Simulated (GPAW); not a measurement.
Here is a GPAW 26.7.0 calculation.

File run.py:

```python
from ase.calculators.mixing import SumCalculator
from ase.filters import FrechetCellFilter
from ase.io import read, write
from ase.optimize import BFGS
from dftd3.ase import DFTD3
from gpaw import GPAW, PW

atoms = read('Ge.xyz')

calc = GPAW(mode=PW(600),
            xc='revPBE',
            kpts={'size': (8, 8, 8), 'gamma': True},
            occupations={'name': 'fermi-dirac', 'width': 0.05},
            nbands=11,
            convergence={'density': 1e-05, 'forces': 0.0001},
            maxiter=150,
            txt='gpaw.txt')
atoms.calc = SumCalculator([calc, DFTD3(damping='d3bj', params_tweaks=dict(method='revpbe', atm=True))])
opt = BFGS(FrechetCellFilter(atoms), trajectory='relax.traj', logfile='-')
done = opt.run(fmax=0.02, steps=60)
calc.write('gs.gpw')
write('result.traj', atoms)
print('Converged:', done)
print('Cell:', atoms.cell.cellpar().round(4))
print('Volume:', round(atoms.get_volume(), 4))
print(atoms.get_scaled_positions().round(5))
```

File Ge.xyz:

```xyz
2
Lattice="-2.4958980000 2.6508630000 1.4369470000 2.4958980000 -2.6508630000 1.4369470000 2.4958980000 2.6508630000 -1.4369470000" Properties=species:S:1:pos:R:3 pbc="T T T"
Ge     0.0000000000      1.3254315000      0.1840930280
Ge     2.4958980000      1.3254315000      1.2528539720
```

Potentials or basis: the program's PAW data sets (release 1.2.1) made for this functional, pw.

Run with:

```console
$ OMP_NUM_THREADS=1 python run.py
```

Q: What does it give for the space group after relaxing (to 0.05 Å)?

A: Imma (No. 74).

Q: Predict the dispersion energy per atom.

A: -0.680 eV.

Final structure:
```yaml
crystal:
  lattice:
    - [-2.44086, 2.60575, 1.42999]
    - [2.44086, -2.60575, 1.42999]
    - [2.44086, 2.60575, -1.42999]
  atoms:
    - { symbol: Ge, position: [0.31584, 0.06584, 0.25000] }
    - { symbol: Ge, position: [0.68416, 0.93416, 0.75000] }
```

Caveat: the real-space grid changes only in steps as the cell moves.

The GPAW run behind this (2 atoms in its input) took 3.7 min of wall time on one thread of Arm Neoverse V2. The host was shared with other jobs.
